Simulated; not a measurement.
Crystal: BaSi2.

```
CELL_PARAMETERS angstrom
4.06203 0.00000 0.00000
-2.03101 3.51782 0.00000
0.00000 0.00000 5.40911
ATOMIC_POSITIONS crystal
Ba 0.00000 0.00000 0.00000
Si 0.33333 0.66667 0.43576
Si 0.66667 0.33333 0.56424
```

The cell is a database's computed one.

Base run:

- Program: an electronic-structure code
- Functional: revPBE
- Potentials or basis: built-in PAW
- Cutoff: 420 eV (not typed: the program's choice for these potentials)
- k mesh: 8 × 8 × 5
- Occupations: fermi-dirac, width 0.05 eV
- Spin: no spin polarisation

Its results: band gap on the k mesh none (metal or under the smearing width); pressure 0.8 GPa; largest force 0.085 eV/Å.

Question: After a change of settings the same cell gave: band gap on the k mesh none (metal or under the smearing width); pressure 3.0 GPa; largest force 0.248 eV/Å. Which change was it?
A. functional from revPBE to BLYP
B. functional from revPBE to RPBE
C. functional from revPBE to PBEsol

Answer: A.

Caveats: spin-orbit coupling is left out, which moves the levels of the heavy elements; the PAW data sets come from PBE, with cores solved anew for the run's functional, which leaves a small shift of forces and pressure.

Wall time of the runs with 3 atoms in the input: RPBE band structure, 1.7 s; BLYP band structure, 1.8 s; PBEsol band structure, 1.8 s; revPBE band structure, 2.3 s. They ran on 2 threads of Intel Xeon 6975P-C (Granite Rapids). The times give a sense of scale, and aren't a controlled comparison. The hosts were shared, so the times are rough. The program was a development build.
